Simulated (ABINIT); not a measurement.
The system is LaP.

```
La P
1.0
     0.00000    3.01250    3.01250
     3.01250    0.00000    3.01250
     3.01250    3.01250    0.00000
La P
1 1
Direct
  0.00000 0.00000 0.00000
  0.50000 0.50000 0.50000
```

* Program: ABINIT 10.8.3 (patched build)
* Task: relaxation of cell and atoms
* Functional: PBEsol
* Potentials or basis: PseudoDojo NC SR PBEsol v0.4.1 standard
* Cutoff: 1497 eV
* k mesh: 6 × 6 × 6
* Occupations: fermi-dirac, width 0.05 eV
* Spin: no spin polarisation

At the start: pressure -1.7 GPa; volume 27.34 Å³/atom.

Where does the relaxation end?

Over 4 steps the energy falls by 3.5 meV/atom and the volume is 26.71 Å³/atom (-2.3 %); space group Fm-3m (No. 225, to 0.05 Å).

The path:
| step | energy change (eV) | largest force (eV/Å) | pressure (GPa) | volume (Å³) |
| --- | --- | --- | --- | --- |
| 1 | 0.0000 | 0.0000 | -1.73 | 54.68 |
| 2 | -0.0028 | 0.0000 | -1.35 | 54.39 |
| 3 | -0.0069 | 0.0000 | 0.03 | 53.40 |
| 4 | -0.0069 | 0.0000 | 0.00 | 53.42 |

Final structure:
```xyz
2
Lattice="0.0000 2.9892 2.9892 2.9892 0.0000 2.9892 2.9892 2.9892 0.0000" Properties=species:S:1:pos:R:3 pbc="T T T"
La    0.0000    0.0000    0.0000
P     2.9892    2.9892    2.9892
```

A run of the PBEsol cell relaxation behind this (2 atoms in its input) took 5.3 min (wall time) on 4 MPI ranks of Intel Xeon Platinum 8259CL (Skylake/Cascade Lake). Command: `mpirun --bind-to none -np 4 abinit run.abi > log 2>&1`. The host was shared with other jobs, which can slow a run.
